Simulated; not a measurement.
**KIO3: an axial (c/a) deformation path**

An exercise on one series of results from a longer session: the logs are not shown, and one member is left open.

Program: an electronic-structure code. Level of theory: DFT PBE, scalar-relativistic, plane waves, PAW. These are calculated values, not measurements.

### The starting structure

The structure is trigonal, space group R3 (No. 146). Conventional cell: a = 6.310 Å, b = 6.310 Å, c = 8.037 Å, α = 90.00°, β = 90.00°, γ = 120.00°. K (site symmetry 3) has 9 O at 2.99 to 3.26 Å as nearest neighbours. I (site symmetry 3) has 3 O at 1.84 Å as nearest neighbours. O (site symmetry 1) has 1 I at 1.84 Å as nearest neighbours.

Coordinates:

```cif
data_structure
_symmetry_space_group_name_H-M 'P 1'
_symmetry_Int_Tables_number 1
_cell_length_a 4.5222
_cell_length_b 4.5222
_cell_length_c 4.5222
_cell_angle_alpha 88.485
_cell_angle_beta 88.485
_cell_angle_gamma 88.485
_cell_volume 92.38
loop_
_atom_site_label
_atom_site_type_symbol
_atom_site_fract_x
_atom_site_fract_y
_atom_site_fract_z
_atom_site_occupancy
K1 K 0.50579 0.50579 0.50579 1
I1 I 0.00474 0.00474 0.00474 1
O1 O 0.59998 0.03538 0.05734 1
O2 O 0.03538 0.05734 0.59998 1
O3 O 0.05734 0.59998 0.03538 1
```

It goes back to an entry of the Materials Project, which need not be the stable form.

No relaxation comes first: the listed cell is the starting point.

The first run:

At fixed volume and fractional coordinates, lengths along (0.000, 0.000, 1.000) are scaled against those across it; ρ is that ratio over its starting value.

input.yaml reads:

```yaml
crystal:
  lattice:
    - [3.3307344483, 1.9230004304, 2.4039120097]
    - [-3.3307344483, 1.9230004304, 2.4039120097]
    - [0.0, -3.8460008607, 2.4039120097]
  atoms:
    - { symbol: K, position: [0.505789, 0.505789, 0.505789] }
    - { symbol: I, position: [0.004742, 0.004742, 0.004742] }
    - { symbol: O, position: [0.599984, 0.035378, 0.057337] }
    - { symbol: O, position: [0.035378, 0.057337, 0.599984] }
    - { symbol: O, position: [0.057337, 0.599984, 0.035378] }
basis:
  ecutwfc: 420
kpoints:
  mp_grid: { grid: [6, 6, 6] }
hamiltonian:
  xc: pbe
scf:
  occupations: { method: gaussian, width: 0.05 }
output:
  forces: true
  stress: true
  eigenvalues: true
```

On the command line:

```bash
$ dft run input.yaml --threads 1 --pin off --max-ram 1228MiB --backend cpu --events-out ev --progress --plain --runs-dir out
```

Among the steps run: Point ρ = 0.850; At ρ = 1.200; At ρ = 0.920; ρ = 1.100.

One of the session's tables, all rows but one given; the rest of the session is left out.

| ρ | ΔE (meV/atom) | pressure (GPa) | gap on the mesh (eV) |
| --- | --- | --- | --- |
| 0.850 | 62.0 | -2.7 | 2.66 |
| 0.920 | ? | ? | ? |
| 1.000 | 0.0 | 0.3 | 2.57 |
| 1.100 | 18.2 | 2.0 | 2.54 |
| 1.200 | 68.8 | 3.2 | 2.55 |

Estimate the missing values for ρ = 0.920.

Worked estimate for «ΔE (meV/atom)». A straight line through the neighbours (0.850, 62.0) and (1.000, 0.0) gives 62.0 + (0.0 − 62.0) × (0.920 − 0.850) / (1.000 − 0.850) = 33.1; a parabola fitted to 3 rows on both sides gives 19.7.

The run gave: ΔE (meV/atom): 16.7; pressure (GPa): -1.2; gap on the mesh (eV): 2.61. In «ΔE (meV/atom)» the line misses by +16.4 and the parabola by +3.0.

Run times: 4 of the runs behind this (PBE single point; inputs of 5 atoms) needed 11 s of wall time each, on one thread (processor not recorded). The program was a development build.
